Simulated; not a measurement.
input.yaml

```yaml
crystal:
  lattice:
    - [-0.01650537, 2.48383863, 2.52555408]
    - [2.4910452, -0.01779687, 2.52684558]
    - [2.48549175, 2.47957668, -0.01224342]
  atoms:
    - { symbol: Sc, position: [0.5075493612, 0.5439140534, 0.479876113] }
    - { symbol: S, position: [-0.0075493612, -0.0439140534, 0.020123887] }
basis:
  ecutwfc: 420
kpoints:
  mp_grid: { grid: [12, 12, 12] }
hamiltonian:
  xc: pbesol
scf:
  occupations: { method: gaussian, width: 0.1 }
output:
  forces: true
  stress: true
  eigenvalues: true
```

It can be run as
```bash
dft run input.yaml --threads 1 --pin off --backend cpu --events-out ev --progress --plain --runs-dir out  # memory cap (--max-ram) not shown
```

Method: DFT PBEsol, scalar-relativistic, plane waves, PAW.

Part of what the program printed, abridged:

```
Pseudopotentials: kind: paw
Pseudopotential: Sc, paw, valence charge 11, recommended cutoff 420 eV (normal)
Pseudopotential: S, paw, valence charge 6, recommended cutoff 420 eV (normal)
Functional definition: PBEsol
Crystal: 2 atoms, lattice volume = 31.490 Å³
Basis set: ecut = 420 eV, 609 PW (Γ), exchange–correlation on 48×48×48 points (8 copies of the dense FFT grid, shifted against one another)
Bands: 13, of which v1, the nominal top of the filled ones, is band 9 counted from 1 (8 counted from 0)
Symmetry: 1 space group operations
Space group: P1 (ITA 1), of the structure as read, at distance tolerance 3.2e-5 Å
k-points: 868 of 1728 (time reversal used)
Initial density: superposition of atomic densities (neutral atoms: chi_scale 0, normalization atom), corrected by the library's trained network
Initial wavefunctions: pseudopotential atomic-orbital guess
Functional: x = pbesol(κ = 0.804, μ = 0.12345679), c = pbesol(β = 0.046)
SCF iter   1: F=—  HF=-2999.797561 eV  |F-HF|=—  |Δ(HF+E_count)|=         —  Δρ=5.07e-3  dr2=9.45e-3  ethr=1.77e-3  ⟨swp⟩=5.3  Hψ=59734  notcnv=0
SCF iter   2: F=—  HF=-2999.793851 eV  |F-HF|=—  |Δ(HF+E_count)|=   3.71e-3  Δρ=3.22e-3  dr2=4.47e-3  ethr=5.56e-5  ⟨swp⟩=1.2  Hψ=18732  notcnv=0
SCF iter   3: F=—  HF=-2999.792732 eV  |F-HF|=—  |Δ(HF+E_count)|=   1.12e-3  Δρ=8.60e-4  dr2=2.29e-4  ethr=2.63e-5  ⟨swp⟩=2.0  Hψ=14910  notcnv=0
SCF iter   4: F=—  HF=-2999.792655 eV  |F-HF|=—  |Δ(HF+E_count)|=   7.71e-5  Δρ=1.77e-4  dr2=5.28e-6  ethr=1.34e-6  ⟨swp⟩=2.4  Hψ=17120  notcnv=0
SCF iter   5: F=—  HF=-2999.792652 eV  |F-HF|=—  |Δ(HF+E_count)|=   2.55e-6  Δρ=4.47e-5  dr2=5.61e-7  ethr=3.11e-8  ⟨swp⟩=2.6  Hψ=16852  notcnv=0
SCF iter   6: F=-2999.792652 eV  HF=-2999.792652 eV  |F-HF|=1.70e-8  |Δ(HF+E_count)|=   2.10e-8  Δρ=7.54e-6  dr2=2.39e-8  ethr=5.88e-10  ⟨swp⟩=5.9  Hψ=50659  notcnv=0
SCF 1 converged in 6 iterations: F = -2999.792652 eV  dr2 = 2.39e-8
SCF converged after 6 iterations
Free energy (F): -2999.792652 eV
Harris-Foulkes:  -2999.792652 eV  (|F-HF|=1.70e-8)
Internal energy: -2999.787861 eV  (E = F + TS)
E sigma→0 (E₀):  -2999.790257 eV
Entropy (-TS):   -0.004791 eV (-2.395 meV/atom)
Fermi energy:    13.532101 eV
--- Per-component energies (eV) ---
  E_band       = -101.651066
  E_kinetic    = 379.014911
  E_local      = -821.367575  (includes V_loc(G=0)·N_el)
  E_nonlocal   = 112.877849
  E_hartree    = 286.167899
  E_xc         = -204.342476
  E_vxc        = -222.433773  (∫ρ·V_xc dr)
  E_paw        = -1517.063162  (= ΣΔE_a)
  E_vpaw       = -122.076715  (= ΣTr[D̂ρ^β])
  E_aug_tail   = 0.000011  (compensation charges beyond the density's cutoff)
  E_ewald      = -1235.266293
  E_core_change = 0.190974  (= ΣΔE_core)
  E_smearing   = -0.004791  (= −TS)
--- Forces (eV/Å), atoms counted from 1 ---
  atom   1  Sc    -1.13967881     0.61080157    -2.64711251
  atom   2  S      1.13967413    -0.61080206     2.64712101
--- Stress (GPa, compression-positive) ---
       13.713901       0.776102      -1.922765
        0.776103      11.807113       1.248191
       -1.922766       1.248191      23.145609
  P = ⅓ Tr σ = 16.2222 GPa (162.222 kbar)
--- Band table (eV; the first three rows and the last of 868) ---
  k-point 0: bands = ["-36.0304", "-14.8109", "-14.7540", "-14.7395", "-2.2814", "10.1641", "10.2589", "10.3197", "13.1882", "13.6944", "14.0150", "14.2851", "14.7277"]
  k-point 1: bands = ["-36.0284", "-14.8216", "-14.7630", "-14.7458", "-2.1865", "9.6222", "10.0853", "10.3461", "13.2491", "13.5373", "13.7995", "14.8147", "15.2725"]
  k-point 2: bands = ["-36.0229", "-14.8648", "-14.7832", "-14.7525", "-1.9169", "8.6978", "9.6615", "9.9680", "13.3214", "13.6725", "13.9137", "15.7538", "16.1767"]
  k-point 867: bands = ["-35.9997", "-15.0858", "-14.8186", "-14.7734", "-0.5376", "5.7409", "8.3562", "8.4933", "15.3417", "15.5692", "15.8590", "16.2011", "18.6923"]
```

Self-consistency was reached.

Spin polarisation was left out, and a magnetic state may lie lower.

The PBEsol single point behind this (2 atoms in its input) took 17 s of wall time on one thread (processor not recorded). The program was a development build.
